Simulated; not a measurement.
**Charge transition levels of the Cl on the Br site in RbBr, term by term**

Level of theory: DFT PBE, scalar-relativistic, plane waves, PAW. (420 eV cutoff, 2×2×2 k-mesh, shifted by half a step, Gaussian smearing of 0.01 eV, collinear spin in charge +1, -1 alone)

Host crystal, relaxed:

```
Rb Br
1.0
     0.00000    3.50643    3.50643
     3.50643    0.00000    3.50643
     3.50643    3.50643    0.00000
Rb Br
1 1
Direct
  0.00000 0.00000 0.00000
  0.50000 0.50000 0.50000
```

The Cl on the Br site was set at (0.500, 0.500, 0.500) of the host cell, in a supercell of 32 sites (1380 Å³), relaxed at fixed cell in each charge q. The host's Kohn–Sham gap is 4.20 eV and its static dielectric constant 5.7 (mean). For each charge: the supercell's free energy over the neutral one with q electrons exchanged at the valence band top, F(q) − F(0) + qE_v; the image-charge term; and the term that aligns the potential far from the defect with the host's.

```csv
q,F(q) − F(0) + qE_v (eV),image charge (eV),alignment (eV)
+1,0.091,0.330,-0.152
0,0.000,0.000,0.000
-1,4.533,0.330,-0.068
```

Add the terms and find the levels between neighbouring charges, ε(q/q′) = [A(q′) − A(q)]/(q − q′), with and without the two corrections.

A(q): 0.270 eV for +1, 0.000 eV for 0, 4.795 eV for -1.
| level | corrected (eV over E_v) | uncorrected (eV) |
| --- | --- | --- |
| (+1/0) | -0.27 | -0.09 |
| (0/-1) | 4.79 | 4.53 |

As a check, a point charge in a simple cubic cell of this volume has q²αe²/(2εL) = 0.324 q² eV (e² = 14.40 eV Å, α = 2.837, L = 11.13 Å); the shape of the real cell can change it somewhat. The term grows as q², so it pushes donor levels down and acceptor levels up. The program doubts the alignment for q = +1, -1, so levels beside it are uncertain by about that term.

Which of these charges is lowest with the Fermi level at the valence band top, at mid-gap and at the conduction band bottom?

The line A(q) + qE_F that lies lowest gives the charge: 0 at E_F = 0.00 eV, 0 at E_F = 2.10 eV, 0 at E_F = 4.20 eV. (+1/0) and (0/-1) fall outside this Kohn–Sham gap, so the change of charge isn't reached within it; the real gap is usually wider and may hold a localised level, while a level that comes from a carrier in the host's bands only marks the band edge and moves with it. In charge +1, -1 the cell has partly filled levels, from a carrier spread over the host's bands, a defect level that the small cell broadens into a band, or a degenerate defect level that the symmetric start can't split, so the levels beside it are doubtful. In charge +1 the extra carrier may sit in the host's bands, sampled away from their edge; a term of -0.27 eV would put the level beside it at that edge (it also undoes corrections that don't apply to a spread carrier) and isn't included above. In charge -1 the extra carrier may sit in the host's bands, sampled away from their edge; a term of -0.60 eV would put the level beside it at that edge (it also undoes corrections that don't apply to a spread carrier) and isn't included above. Charges beyond those computed could lie lower near the band edges.

The neutral defect forms at -0.40 eV with atoms taken from and returned to the elements. What are the formation energies at those three Fermi levels, and what share of sites would hold the defect at 1200 K with E_F at mid-gap, if the host still stood at that temperature?

E_f = E_f(0) + A(q) + qE_F = -0.40, -0.40, -0.40 eV. With E_f this low the dilute formula fails: it would go in as a solid solution, not as isolated defects, or these chemical potentials lie outside the host's range of stability. Both elements stand at their elemental potentials, a limit that the host or competing compounds often put out of reach. The small cell and the narrow Kohn–Sham gap leave errors of tenths of an eV or more.

Timing: 7 of the runs behind this needed 4.5 to 69 s of wall time each (median 11 s), on 1 to 4 threads of Arm Neoverse V1 or Arm Neoverse V2 (where recorded). Of these: PBE single point, 10 s on 4 threads; PBE relaxation (3 runs), 31 to 69 s each on 4 threads. Launch command of the longest: `dft run input.yaml --threads 4 --pin off --max-ram 6144MiB --backend cpu --events-out ev --progress --plain --runs-dir out`. This isn't a like-for-like benchmark. Some machines were shared with other jobs. The program was a development build.
